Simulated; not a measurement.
BaSi$_{2}$: relaxation of cell and atoms

The calculation used DFT, PBE, all-electron LAPW, scalar-relativistic.

Command: `dft run input.yaml --threads 1 --pin off --max-ram 3072MiB --backend cpu --events-out ev --progress --plain --runs-dir out` The run took 62 s on 1 thread of Intel(R) Xeon(R) Platinum 8375C CPU @ 2.90GHz (Ice Lake) (shared host), peak memory 0.44 GiB.

```yaml
crystal:
  lattice:
    - [4.1002561073, 0.0, 0.0]
    - [-2.0501280536, 3.5509259509, 0.0]
    - [0.0, 0.0, 5.4001396224]
  atoms:
    - { symbol: Ba, position: [0.0, 0.0, 0.0] }
    - { symbol: Si, position: [0.3333333333, 0.6666666667, 0.432] }
    - { symbol: Si, position: [0.6666666667, 0.3333333333, 0.568] }
kpoints:
  mp_grid: { grid: [9, 9, 6] }
scf:
  occupations: { method: fermi_dirac, width: 0.05 }
hamiltonian:
  xc: pbe
  pseudopotentials: { kind: all_electron, lapw: { basis_error: 0.001 } }
output:
  forces: true
  stress: true
relax:
  f_tol: 0.005
  max_steps: 80
  cell: {}
```

Spin–orbit coupling is left out, though it moves levels of the heavy atoms by tenths of an eV or more.

The cell comes from COD entry 1527353, which wasn't checked; take it as a given geometry. The listed cell was then made from it by scaling, straining or moving an atom.

Each frame lists the cell vectors (Å), then Cartesian positions (Å) and forces (eV/Å). Free energies count from the first step, -237157.9262 eV.

The walk took 6 evaluations in all; steps that aren't listed are left out.

Step 1: E = 0.0 meV, P = -1.09 GPa

```
cell 4.1003 0.0000 0.0000 -2.0501 3.5509 0.0000 0.0000 0.0000 5.4001
Ba    0.0000    0.0000    0.0000     0.000   0.000   0.000
Si    0.0000    2.3673    2.3329     0.000   0.000   0.038
Si    2.0501    1.1836    3.0673     0.000   0.000  -0.038
```

Step 2: E = -5.3 meV, P = -0.12 GPa

```
cell 4.0741 0.0000 0.0000 -2.0371 3.5283 0.0000 0.0000 0.0000 5.3627
Ba    0.0000    0.0000    0.0000     0.000   0.000   0.000
Si    0.0000    2.3522    2.3122     0.000   0.000   0.088
Si    2.0371    1.1761    3.0505     0.000   0.000  -0.088
```

Step 3: E = -6.5 meV, P = -0.03 GPa

```
cell 4.0699 0.0000 0.0000 -2.0350 3.5246 0.0000 0.0000 0.0000 5.3614
Ba    0.0000    0.0000    0.0000     0.000   0.000   0.000
Si    0.0000    2.3498    2.3200     0.000   0.000   0.042
Si    2.0350    1.1749    3.0414     0.000   0.000  -0.042
```

Step 4: E = -6.9 meV, P = 0.00 GPa

```
cell 4.0694 0.0000 0.0000 -2.0347 3.5242 0.0000 0.0000 0.0000 5.3541
Ba    0.0000    0.0000    0.0000     0.000   0.000   0.000
Si    0.0000    2.3495    2.3247     0.000   0.000   0.005
Si    2.0347    1.1747    3.0293     0.000   0.000  -0.005
```

Q: How does the relaxation end?

A: It converges, with a = 4.070 Å, b = 4.070 Å, c = 5.351 Å, α = 90.00°, β = 90.00°, γ = 120.00° (conventional cell, space group P-3m1). The last solve (on a basis chosen afresh for the final cell, so its energy is not quite comparable) gives E = -6.9 meV, P = 0.00 GPa:
```
cell 4.0700 0.0000 0.0000 -2.0350 3.5247 0.0000 0.0000 0.0000 5.3513
Ba    0.0000    0.0000    0.0000     0.000   0.000   0.000
Si    0.0000    2.3498    2.3248     0.000   0.000   0.000
Si    2.0350    1.1749    3.0265     0.000   0.000   0.000
```
